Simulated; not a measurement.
What moves the field gradients of MgB₂H₆O₇?

Cell of run 1: a Materials Project structure (computed, not necessarily an observed phase).

Space group P4_2/n:1 (No. 86); a = 7.6919, c = 8.2237 Å.

```csv
site,Wyckoff,site symmetry,x,y,z
Mg,4c,-1,0.7500,0.2500,0.7500
B,8g,1,0.6138,0.1224,0.1060
H13,8g,1,0.5388,0.1368,0.3474
H14,8g,1,0.6039,0.6399,0.6857
H16,8g,1,0.6352,0.6972,0.9563
O37,4e,2..,0.5000,0.0000,0.0166
O39,8g,1,0.5246,0.7383,0.6664
O40,8g,1,0.5205,0.2081,0.2476
O41,8g,1,0.6588,0.2645,0.9905
```

One atom of each set is listed.

All runs are DFT with the program (plane waves and PAW, scalar-relativistic unless spin–orbit coupling is named, Γ-centred meshes, Fermi–Dirac smearing where given) in this cell.

Run 1: PBE, atoms as given; 420 eV, 3×3×3 k-points, smearing 0.02 eV.
Run 2: r2SCAN, atoms as given; 500 eV, 3×3×3 k-points, smearing 0.02 eV.
Run 3: PBE, gradients read without the response of the cores, atoms as given; 420 eV, 3×3×3 k-points, smearing 0.02 eV.

| run | O37 V_zz (η) | O39 V_zz (η) | O40 V_zz (η) | O41 V_zz (η) |
| --- | --- | --- | --- | --- |
| 1 | 8.97 (0.96) | -11.51 (0.88) | 9.95 (0.88) | 11.74 (0.98) |
| 2 | 8.97 (0.96) | -11.67 (0.90) | 10.28 (0.87) | 12.08 (0.96) |
| 3 | ? | ? | ? | ? |

V_zz in 10²¹ V/m²; 4 of the 9 sets of like atoms are followed.

Q: Estimate the row of run 3.

A: O37: 9.21 (0.96); O39: -11.83 (0.88); O40: 10.21 (0.88); O41: 12.08 (0.98). It lies nearest to run 2, from whose tensors on these sites it differs by 0.29 at most (largest principal value of the difference, on O41). Taken one at a time, the functional (r2SCAN with its higher cutoff) moves the tensors on these sites by up to 0.42 (largest principal value of the change, on O40), the response of the cores by 0.34 (O41).

In runs 1, 2, 3 the atoms aren't at the calculated equilibrium (largest force 2.2, 2.0, 2.2 eV/Å).

Timing: 3 timed runs behind this (inputs of 64 atoms) took 58 s to 1.9 min of wall time each, on one thread of Intel Xeon Platinum 8259CL (Skylake/Cascade Lake). Launch command: `dft run input.yaml --threads 1 --pin off --max-ram 2560MiB --backend cpu --events-out ev --progress --plain --runs-dir out`. The hosts were shared with other jobs. The program was a development build.
